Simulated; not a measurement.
The system is CuF2.

```xyz
3
Lattice="-1.8664 1.8664 5.9669 1.8664 -1.8664 5.9669 1.8664 1.8664 -5.9669" Properties=species:S:1:pos:R:3 pbc="T T T"
Cu    0.0000    0.0000    0.0000
F     1.8664    0.0000    0.0000
F     0.0000    1.8664    0.0000
```

The cell comes from a database or a generator and needn't be the stable form of this composition.

Base run:

| Quantity | Value |
| --- | --- |
| Program | unnamed code |
| Functional | LDA |
| Potentials or basis | all-electron LAPW, scalar-relativistic |
| Cutoff | 459 eV (chosen from the basis error) |
| Basis error allowed | 0.002 eV/atom |
| k mesh | 10 × 10 × 10 |
| Occupations | fermi-dirac, width 0.05 eV |
| Spin | no spin polarisation |

Its results: pressure -3.3 GPa.

Question: The run is repeated on the same cell with these changes: functional from LDA to PBEsol. What comes out?

Answer: Pressure -1.2 GPa.

PBEsol binds less tightly than LDA, so the same cell stands under more pressure.

Caveats: an odd number of electrons without spin polarisation forces a metal; a magnetic or distorted state may lie lower; the run has no spin polarisation.

Wall time of the runs with 3 atoms in the input: LDA band structure, 49 s; PBEsol band structure, 50 s. They ran on 2 threads of Arm Neoverse V2. This isn't a like-for-like benchmark. The hosts were shared, so the times are rough. The program was a development build.
